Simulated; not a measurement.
**Zone-centre phonons of ZrOs: input and output**

These are results of an electronic-structure code, DFT PBEsol, scalar-relativistic, plane waves, PAW, not measurements.

Launched with:
```bash
dft run input.yaml --threads 1 --pin off --max-ram 3072MiB --backend cpu --events-out ev --progress --plain --runs-dir out
```

Input (bare energies are in eV):
```yaml
crystal:
  lattice:
    - [3.2468908919, 0.0, 0.0]
    - [0.0, 3.2468908919, 0.0]
    - [0.0, 0.0, 3.2468908919]
  atoms:
    - { symbol: Zr, position: [0.5, 0.5, 0.5] }
    - { symbol: Os, position: [0.0, 0.0, 0.0] }
basis:
  ecutwfc: 420
kpoints:
  mp_grid: { grid: [14, 14, 14] }
hamiltonian:
  xc: pbesol
scf:
  occupations: { method: fermi_dirac, width: 0.15 }
output:
  eigenvalues: true
phonons:
  method: dfpt
  eigenvectors: true
```

The end of the output:
```
--- Phonons (Γ-DFPT): 2 representative perturbations + reference, on 288 of 2744 k-points (Σ response iterations 6) ---
  k mesh reduced under 8 symmetry operations, with k and −k counted as one. Each operation leaves every solved perturbation unchanged. A smaller set is not used because it would not reduce the number of displacements ...
  ASR residual: 7.720e-5 → 0.000e0 eV/Å²; symmetrization residual: 3.162e-5 eV/Å²
  ASR residual per site (eV/Å²): 7.72e-5 1.80e-5
  Γ frequencies (cm⁻¹): 0.00 0.00 0.00 185.31 185.31 185.31
  non-analytic LO–TO correction: not included (Born effective charges unavailable; polar crystals: no LO–TO splitting at Γ)
```

It took 54 s on 1 thread of Arm Neoverse V1 (shared host), peak memory 0.81 GiB.

In a metal, frequencies and elastic constants depend on the k mesh and the smearing, soft modes and shear constants most. Spin–orbit coupling is left out, which can shift energies with elements as heavy as these.